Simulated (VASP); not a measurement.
MgAl2C2:

```
Al Mg C
1.0
     3.37700    0.00000    0.00000
    -1.68850    2.92457    0.00000
     0.00000    0.00000    5.81700
Al Mg C
2 1 2
Direct
  0.66667 0.33333 0.62270
  0.33333 0.66667 0.37730
  0.00000 0.00000 0.00000
  0.66667 0.33333 0.26540
  0.33333 0.66667 0.73460
```

Base run:

* Program: VASP 6.6.1
* Functional: SCAN
* Potentials or basis: VASP PAW PBE potentials, release 64 (Al, Mg, C)
* Cutoff: 520 eV
* k mesh: 7 × 7 × 4
* Occupations: fermi-dirac, width 0.05 eV
* Spin: no spin polarisation

Its results: band gap on the k mesh 1.99 eV, indirect (least direct gap 2.94 eV); pressure -0.9 GPa; largest force 3.112 eV/Å.

The run is repeated on the same cell with these changes: functional from SCAN to TPSS. What comes out?

Band gap on the k mesh 1.65 eV, indirect (least direct gap 2.55 eV); pressure 2.0 GPa; largest force 3.034 eV/Å.

Caveats: the PAW data sets were made with another functional, which shifts forces and pressure a little.

A k mesh can miss the band edges.

Wall time of the runs with 5 atoms in the input: TPSS band structure, 3.8 min; SCAN band structure, 4.2 min. They ran on one MPI rank of Intel Xeon Platinum 8488C (Sapphire Rapids). Launch command: `mpirun -np 1 vasp_std > vasp.out`. Each time covers all that its run computed. The hosts were shared with other jobs.
